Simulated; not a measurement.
## Does relaxation matter for the field gradients of K₃VS₄?

Start: a structure deposited in the COD, taken as it stands.

Space group Pnma (No. 62); a = 9.1430, b = 10.5900, c = 9.1070 Å.

| site | Wyckoff | site symmetry | x | y | z |
| --- | --- | --- | --- | --- | --- |
| K1 | 8d | 1 | 0.0500 | 0.9580 | 0.2070 |
| K9 | 4c | .m. | 0.1430 | 0.2500 | 0.4120 |
| V | 4c | .m. | 0.2150 | 0.2500 | 0.9850 |
| S17 | 4c | .m. | 0.0000 | 0.2500 | 0.0760 |
| S21 | 4c | .m. | 0.2030 | 0.2500 | 0.7530 |
| S25 | 8d | 1 | 0.3310 | 0.0940 | 0.0510 |

One atom of each set is listed.

Level of theory: DFT, PBE, plane waves and PAW, scalar-relativistic, 420 eV cutoff, Γ-centred 3×3×3 k-points, Fermi–Dirac smearing 0.02 eV.

The largest force at the start is 2.2 eV/Å. Relaxing the ions at fixed cell moves them by 0.128 Å at most (atom 28, S) and 0.071 Å rms.

| site | moved (Å) | first shell before | first shell after | V_zz before (10²¹ V/m²) | η before |
| --- | --- | --- | --- | --- | --- |
| K1 | 0.041 | 7 S at 3.18–3.42 Å; also 1 K at 3.71 Å | 7 S at 3.17–3.42 Å; also 1 K at 3.73 Å | 1.31 | 0.28 |
| K9 | 0.031 | 5 S at 3.15–3.33 Å; also 2 K at 3.71 Å | 5 S at 3.11–3.35 Å; also 2 K at 3.73 Å, 2 S at 3.75 Å | 2.00 | 0.46 |
| V | 0.019 | 4 S at 2.05–2.13 Å | 4 S at 2.15–2.17 Å | 0.95 | 0.50 |
| S17 | 0.028 | 1 V at 2.13 Å | 1 V at 2.17 Å | 0.55 | 0.16 |
| S21 | 0.048 | 1 V at 2.12 Å | 1 V at 2.16 Å | 1.03 | 0.89 |
| S25 | 0.128 | 1 V at 2.05 Å | 1 V at 2.15 Å | -1.11 | 0.69 |

Question: What are V_zz and η after the relaxation?

Answer: 

| site | V_zz after | η after | change of V_zz |
| --- | --- | --- | --- |
| K1 | 1.20 | 0.73 | -0.11 |
| K9 | 1.75 | 0.56 | -0.25 |
| V | -0.65 | 0.76 | – |
| S17 | 0.81 | 0.51 | +0.26 |
| S21 | 1.57 | 0.48 | +0.54 |
| S25 | 0.78 | 0.16 | +1.89 |

The largest change of V_zz along a kept axis is on S25, from -1.11 to 0.78. In per cent, |V_zz| changes by -12 to -8 on K, +47 to +52 on S (all sites that start above 0.5, bar those whose gradient vanishes or changes sign or whose main axis turns by over 40°). Where |V_zz| stays above 0.1 and the axes keep their order, η moves most on K1, from 0.28 to 0.73. On S25 V_xx and V_yy change places (or their axes turn by over 50°), so the two values of η hide a larger change. V_zz changes sign on S25 (axis turned by 25°). On V the largest principal value lies along another axis in the second run, so the two V_zz can't be compared directly.

Before: At this cell the principal stresses reach 5 GPa in size with PBE, which can matter for small gradients.

Time and hardware: of two timed runs behind this (inputs of 32 atoms), the shorter took 30 s of wall time and the longer 79 s, on 4 threads of AMD EPYC 7R43 (Zen 3). Launch command: `dft run input.yaml --threads 4 --pin off --max-ram 10240MiB --backend cpu --events-out ev --progress --plain --runs-dir out`. The hosts were shared, so the times are rough. The program was a development build.
